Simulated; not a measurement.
Calculated electrostatic potentials at the S nuclei for BaSnS3

Cell: a computed structure from the Materials Project (it need not be an observed phase), atoms as given.

```
Ba Sn S
1.0
     8.60847    0.00000    0.00000
     0.00000    3.96019    0.00000
     0.00000    0.00000   14.69782
Ba Sn S
4 4 12
Direct
  0.07653 0.75000 0.17388
  0.42347 0.25000 0.67388
  0.92347 0.25000 0.82612
  0.57653 0.75000 0.32612
  0.16722 0.25000 0.44359
  0.83278 0.75000 0.55641
  0.66722 0.25000 0.05641
  0.33278 0.75000 0.94359
  0.16329 0.25000 0.00235
  0.33671 0.75000 0.50235
  0.52750 0.25000 0.90020
  0.97250 0.75000 0.40020
  0.02750 0.25000 0.59980
  0.78743 0.25000 0.20785
  0.71257 0.75000 0.70785
  0.28743 0.25000 0.29215
  0.21257 0.75000 0.79215
  0.83671 0.75000 0.99765
  0.66329 0.25000 0.49765
  0.47250 0.75000 0.09980
```

Atom numbers follow the list; atoms alike are taken as one site, whose name carries the number of the first.

Level of theory: DFT, PBE, plane waves and PAW, scalar-relativistic, 420 eV cutoff, Γ-centred 4×7×2 k-points, Fermi–Dirac smearing 0.02 eV.

The potential at a nucleus is that of all electrons and the other nuclei. A higher potential binds the core electrons more strongly, so differences between sites of one element are the initial-state part of core-level shifts.

Question: Rank the S sites by the potential at the nucleus, lowest first, and give each against the lowest.
A. atom 14: 1 Sn at 2.45 Å; also 4 Ba at 3.20–3.22 Å
B. atom 9: 2 Sn at 2.61 Å, angle 99°; also 3 Ba at 3.29–3.31 Å
C. atom 11: 3 Sn at 2.59–2.67 Å

Answer: A (0.00 V), B (0.37 V), C (0.77 V).

The largest force is 0.3 eV/Å, so the atoms aren't at the calculated equilibrium and relaxing them would move these values.

The run behind this (20 atoms in its input) needed 2.2 min of wall time on one thread of Arm Neoverse V1. The command was `dft run input.yaml --threads 1 --pin off --max-ram 2560MiB --backend cpu --events-out ev --progress --plain --runs-dir out`. The host was shared, and the program was a development build.
